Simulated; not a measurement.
Runs of the program on CrSiTe3. The structure is trigonal, space group R-3 (No. 148). Conventional cell: a = 6.831 Å, b = 6.831 Å, c = 21.773 Å, α = 90.00°, β = 90.00°, γ = 120.00°. Te (site symmetry 1) is surrounded by 1 Si at 2.53 Å and 2 Cr at 2.79 to 2.80 Å. Around Cr (site symmetry 3) lie 6 Te at 2.79 to 2.80 Å. Si (site symmetry 3) is surrounded by 1 Si at 2.27 Å and 3 Te at 2.53 Å. The cell is a database's computed one.

```tsv
spin	fixed moment (μB)	pressure (GPa)	moment (μB)	largest force (eV/Å)
collinear, ferromagnetic start	12.0	1.5	12.00	1.01
collinear, program default start	0.0	(b)	0.00	0.59
collinear, ferromagnetic start	3.0	-3.8	3.00	(a)
collinear, ferromagnetic start	4.5	-2.9	4.50	(c)
collinear, ferromagnetic start	1.5	-4.2	1.50	0.58
collinear, ferromagnetic start	9.0	-0.7	9.00	0.54
collinear, ferromagnetic start	7.5	-1.5	7.50	0.21
collinear, ferromagnetic start	6.0	-2.0	6.00	0.33
```

Alike in all rows: task single point; level PBEsol; potentials or basis built-in PAW; cell as given; k mesh 4 × 4 × 4; cutoff (eV) 420; smearing fermi-dirac 0.05 eV.

**Question.** Estimate the missing entries.

**Answer.** (a) 0.57; (b) -4.7; (c) 0.50.

Caveats: the total moment is fixed, so each spin has its own Fermi level; the PAW data sets come from PBE, with cores solved anew for the run's functional, which leaves a small shift of forces and pressure; the thresholds are loose for stress; forces of over 1 eV/Å show positions far from the minimum, so gaps and moduli don't describe the material at rest (some runs).

Run times: 8 timed runs behind this (PBEsol single point; inputs of 10 atoms) needed 10 to 22 s of wall time each (median 20 s), on 4 threads of Arm Neoverse V1. Launch command: `dft run input.yaml --threads 4 --pin off --max-ram 11264MiB --backend cpu --events-out ev --progress --plain --runs-dir out`. The hosts were shared, so the times are rough. The program was a development build.
